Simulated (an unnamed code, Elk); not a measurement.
Files that Elk wrote for PtS₂, in atomic units. The calculation used DFT, PBE, all-electron APW+lo, Dirac cores, scalar-relativistic bands (Elk 11.2.3 with local patches).

```xyz
3
Lattice="3.5432 0.0000 0.0000 -1.7716 3.0685 0.0000 0.0000 0.0000 5.0388" Properties=species:S:1:pos:R:3 pbc="T T T"
Pt    0.0000    0.0000    0.0000
S     0.0000    2.0457    1.2597
S     1.7716    1.0228    3.7791
```

The cell is COD entry 1534743, as deposited and not checked against the literature; nothing was relaxed. Its inner coordinates are ideal values, not refined ones.

Sampling and basis: a Γ-centred 11×11×7 k mesh, Fermi–Dirac smearing of 0.0544 eV, R·Kmax = 8 on the mean sphere radius, lmax = 10, no spin polarisation; Elk's stock basis has no local orbital for empty d or f shells, so empty levels can lie too high; the unnamed code's LAPW agrees with Elk's plain run of this crystal within 0.15 eV in the gap (where the two part, Elk's levels and gaps are left out).

LINENGY.OUT

```
Species : 1 (Pt), atom : 1
 APW functions :
  l = 0, energy derivative = 0 :   0.1500000000    
  l = 1, energy derivative = 0 :   0.1500000000    
  l = 2, energy derivative = 0 :   0.1500000000    
  l = 3, energy derivative = 0 :   0.1500000000    
  l = 4, energy derivative = 0 :   0.1500000000    
  l = 5, energy derivative = 0 :   0.1500000000    
  l = 6, energy derivative = 0 :   0.1500000000    
  l = 7, energy derivative = 0 :   0.1500000000    
  l = 8, energy derivative = 0 :   0.1500000000    
  l = 9, energy derivative = 0 :   0.1500000000    
  l = 10, energy derivative = 0 :   0.1500000000    
 local-orbital functions :
  l.o. = 1, l = 0, energy derivative = 0 :   0.1500000000    
  l.o. = 1, l = 0, energy derivative = 1 :   0.1500000000    
  l.o. = 2, l = 1, energy derivative = 0 :   0.1500000000    
  l.o. = 2, l = 1, energy derivative = 1 :   0.1500000000    
  l.o. = 3, l = 2, energy derivative = 0 :   0.1500000000    
  l.o. = 3, l = 2, energy derivative = 1 :   0.1500000000    
  l.o. = 4, l = 3, energy derivative = 0 :   0.1500000000    
  l.o. = 4, l = 3, energy derivative = 1 :   0.1500000000    
  l.o. = 5, l = 3, energy derivative = 0 :   0.1500000000    
  l.o. = 5, l = 3, energy derivative = 0 :   -2.206388243    
  l.o. = 6, l = 1, energy derivative = 0 :   0.1500000000    
  l.o. = 6, l = 1, energy derivative = 0 :   -1.676263796    
  l.o. = 7, l = 2, energy derivative = 0 :   0.1500000000    
  l.o. = 7, l = 2, energy derivative = 0 :   0.2560809426    
  l.o. = 8, l = 3, energy derivative = 0 :   0.1500000000    
  l.o. = 8, l = 3, energy derivative = 1 :   0.1500000000    
  l.o. = 8, l = 3, energy derivative = 2 :   0.1500000000    
Species : 2 (S), atom : 1
 APW functions :
  l = 0, energy derivative = 0 :   0.1500000000    
  l = 1, energy derivative = 0 :   0.1500000000    
  l = 2, energy derivative = 0 :   0.1500000000    
  l = 3, energy derivative = 0 :   0.1500000000    
  l = 4, energy derivative = 0 :   0.1500000000    
  l = 5, energy derivative = 0 :   0.1500000000    
  l = 6, energy derivative = 0 :   0.1500000000    
  l = 7, energy derivative = 0 :   0.1500000000    
  l = 8, energy derivative = 0 :   0.1500000000    
  l = 9, energy derivative = 0 :   0.1500000000    
  l = 10, energy derivative = 0 :   0.1500000000    
 local-orbital functions :
  l.o. = 1, l = 0, energy derivative = 0 :   0.1500000000    
  l.o. = 1, l = 0, energy derivative = 1 :   0.1500000000    
  l.o. = 2, l = 1, energy derivative = 0 :   0.1500000000    
  l.o. = 2, l = 1, energy derivative = 1 :   0.1500000000    
  l.o. = 3, l = 0, energy derivative = 0 :   0.1500000000    
  l.o. = 3, l = 0, energy derivative = 0 :   0.3464539595    
Species : 2 (S), atom : 2
 APW functions :
  l = 0, energy derivative = 0 :   0.1500000000    
  l = 1, energy derivative = 0 :   0.1500000000    
  l = 2, energy derivative = 0 :   0.1500000000    
  l = 3, energy derivative = 0 :   0.1500000000    
  l = 4, energy derivative = 0 :   0.1500000000    
  l = 5, energy derivative = 0 :   0.1500000000    
  l = 6, energy derivative = 0 :   0.1500000000    
  l = 7, energy derivative = 0 :   0.1500000000    
  l = 8, energy derivative = 0 :   0.1500000000    
  l = 9, energy derivative = 0 :   0.1500000000    
  l = 10, energy derivative = 0 :   0.1500000000    
 local-orbital functions :
  l.o. = 1, l = 0, energy derivative = 0 :   0.1500000000    
  l.o. = 1, l = 0, energy derivative = 1 :   0.1500000000    
  l.o. = 2, l = 1, energy derivative = 0 :   0.1500000000    
  l.o. = 2, l = 1, energy derivative = 1 :   0.1500000000    
  l.o. = 3, l = 0, energy derivative = 0 :   0.1500000000    
  l.o. = 3, l = 0, energy derivative = 0 :   0.3464539595
```

EVALCORE.OUT

```
Species :    1 (Pt), atom :    1
 n =  1, l =  0, k =  1 :   -2877.693781    
 n =  2, l =  0, k =  1 :   -504.8541863    
 n =  2, l =  1, k =  1 :   -483.7854119    
 n =  2, l =  1, k =  2 :   -420.2355555    
 n =  3, l =  0, k =  1 :   -118.3061906    
 n =  3, l =  1, k =  1 :   -108.8664343    
 n =  3, l =  1, k =  2 :   -94.89517004    
 n =  3, l =  2, k =  2 :   -79.21063566    
 n =  3, l =  2, k =  3 :   -76.19981001    
 n =  4, l =  0, k =  1 :   -25.13894062    
 n =  4, l =  1, k =  1 :   -21.13599730    
 n =  4, l =  1, k =  2 :   -17.80858428    
 n =  4, l =  2, k =  2 :   -11.26137053    
 n =  4, l =  2, k =  3 :   -10.64262495    
 n =  5, l =  0, k =  1 :   -3.363626944    
Species :    2 (S), atom :    1
 n =  1, l =  0, k =  1 :   -87.91549634    
 n =  2, l =  0, k =  1 :   -7.287747417    
 n =  2, l =  1, k =  1 :   -5.289766415    
 n =  2, l =  1, k =  2 :   -5.243380858    
Species :    2 (S), atom :    2
 n =  1, l =  0, k =  1 :   -87.91549634    
 n =  2, l =  0, k =  1 :   -7.287747417    
 n =  2, l =  1, k =  1 :   -5.289766415    
 n =  2, l =  1, k =  2 :   -5.243380858
```

The reference level, the valence-band top, lies at 0.29310 Ha. How far below it, in eV, is the 2p1/2 level of the first atom?

13172.4 eV.

Wall-clock with 3 atoms in the input: unnamed code, 94 s on one thread of Arm Neoverse V1. Time covers all that its run computed. Some hosts were shared with other jobs. The unnamed code was a development build.
